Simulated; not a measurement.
The system is AlRh.

```xyz
2
Lattice="2.9773 0.0000 0.0000 0.0000 2.9773 0.0000 0.0000 0.0000 2.9773" Properties=species:S:1:pos:R:3 pbc="T T T"
Rh    1.4887    1.4887    1.4887
Al    0.0000    0.0000    0.0000
```

The cell comes from a database or a generator and needn't be the stable form of this composition.

Base run:

| Item | Value |
| --- | --- |
| Program | unnamed code |
| Functional | PBEsol |
| Potentials or basis | all-electron LAPW, inner shells corrected to Dirac's equation |
| Cutoff | 246 eV |
| Density cutoff | 983 eV |
| Basis error allowed | 0.001 eV/atom |
| k mesh | 9 × 9 × 9 |
| Occupations | fermi-dirac, width 0.05 eV |
| Spin | no spin polarisation |

Its results: pressure -1.2 GPa.

**Question.** The run is repeated on the same cell with these changes: functional from PBEsol to LDA; potentials or basis from all-electron LAPW, inner shells corrected to Dirac's equation to all-electron LAPW, scalar-relativistic. What comes out?

**Answer.** Pressure -6.2 GPa.

Not every run made on this cell is shown here.

Wall-clock times with 2 atoms in the input: LDA band structure, 8.2 s on one thread of Arm Neoverse V2; PBEsol band structure, 22 s on one thread of Intel Xeon at 2.5 GHz (Skylake/Cascade Lake). This isn't a like-for-like benchmark. The hosts were shared, and the program was a development build.
